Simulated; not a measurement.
# From three elastic constants to directional properties of Ti3AlC

Computed with DFT PBE, scalar-relativistic, plane waves, PAW. Plane waves to 420 eV; Γ-centred k mesh 8×8×8; Fermi-Dirac smearing of 0.15 eV. No spin polarisation.

Relaxed structure:
```cif
data_structure
_symmetry_space_group_name_H-M 'Pm-3m'
_symmetry_Int_Tables_number 221
_cell_length_a 4.1826
_cell_length_b 4.1826
_cell_length_c 4.1826
_cell_angle_alpha 90.000
_cell_angle_beta 90.000
_cell_angle_gamma 90.000
_cell_volume 73.17
loop_
_atom_site_label
_atom_site_type_symbol
_atom_site_symmetry_multiplicity
_atom_site_Wyckoff_symbol
_atom_site_fract_x
_atom_site_fract_y
_atom_site_fract_z
_atom_site_occupancy
Ti1 Ti 3 c 0.50000 0.50000 0.00000 1
Al1 Al 1 a 0.00000 0.00000 0.00000 1
C1 C 1 b 0.50000 0.50000 0.50000 1
```

In a metal, frequencies and elastic constants depend on the k mesh and the smearing, soft modes and shear constants most.

With ions relaxed, on the cubic axes: C11 = 299.6, C12 = 76.7, C44 = 79.3 GPa. The density is 4.144 g/cm³.

Question: Is the crystal stable against strain, and how anisotropic is it?

Answer: Born's conditions hold: C11 + 2C12 = 453.0, C11 − C12 = 222.8 and C44 = 79.3 GPa are all positive. B = (C11 + 2C12)/3 = 151.0 GPa. The two shear moduli are C44 and C′ = (C11 − C12)/2 = 111.4 GPa, so Zener's ratio is A = C44/C′ = 0.71: the shear C44 is the soft one, as in NaCl, KCl, the halide perovskites and the bcc metals V, Nb, Cr and Mo. The Cauchy pressure C12 − C44 is -2.5 GPa; it would vanish for pair forces between atoms on inversion centres at zero pressure, and here it is small.

Question: Give the sound speeds along the three symmetry directions.

Answer: The Christoffel equation gives ρv² for each branch:
| direction | branch | ρv² | GPa | v (m/s) |
| --- | --- | --- | --- | --- |
| [100] | L | C11 | 299.6 | 8502 |
| [100] | T (×2) | C44 | 79.3 | 4374 |
| [110] | L | (C11 + C12 + 2C44)/2 | 267.4 | 8033 |
| [110] | T, u ∥ [001] | C44 | 79.3 | 4374 |
| [110] | T, u ∥ [1-10] | (C11 − C12)/2 | 111.4 | 5185 |
| [111] | L | (C11 + 2C12 + 4C44)/3 | 256.7 | 7871 |
| [111] | T (×2) | (C11 − C12 + C44)/3 | 100.7 | 4930 |

Question: How does Young's modulus depend on direction?

Answer: Inverting gives S11 = 3.728, S12 = -0.760, S44 = 12.617 TPa⁻¹. Along a unit vector (l, m, n), 1/E = S11 − 2(S11 − S12 − S44/2)(l²m² + m²n² + n²l²), where the last bracket is 0, 1/4 and 1/3 for [100], [110] and [111]: E = 268, 216 and 202 GPa. With A < 1 the cube edge is stiffest. For a film on (001), the biaxial modulus is C11 + C12 − 2C12²/C11 = 337 GPa and the normal strain is −2C12/C11 = -0.51 times the in-plane one.

Ti3AlC is stable against small uniform strains and moderately anisotropic, stiffest along the cube edges and softest under the C44 shear. The carbon-centred Ti6 octahedra probably account for this. Straight Ti–C–Ti chains run along ⟨100⟩, so both axial strain and the tetragonal shear C′ change the length of strong, covalent Ti 3d–C 2p σ bonds. The C44 shear leaves these lengths unchanged to first order and mainly bends the Ti–C–Ti angles, leaving more of the resistance to π bonding and to the Ti–Ti and Ti–Al contacts along ⟨110⟩.

The small Cauchy pressure is no evidence for central pair forces. In a metallic carbide, the volume-dependent energy of the electron gas and the angular stiffness of covalent bonds push it in opposite directions and can nearly cancel, so its sign alone says little about ductility. The constants describe the fully occupied carbon sublattice, whereas real samples of this phase are often carbon-deficient, and vacancies would interrupt the very chains that probably stiffen the cube edges.

Wall times: PBE elastic-constant run (5 atoms), 52 s on one thread of AMD EPYC 7R43 (Zen 3); PBE phonon run, 2.7 min on 2 threads of Intel Xeon at 2.5 GHz (Skylake/Cascade Lake). Launch command of the longer: `dft run input.yaml --threads 2 --pin off --max-ram 7168MiB --backend cpu --events-out ev --progress --plain --runs-dir out`. This isn't a like-for-like benchmark. The hosts were shared, so the times are rough. The program was a development build.
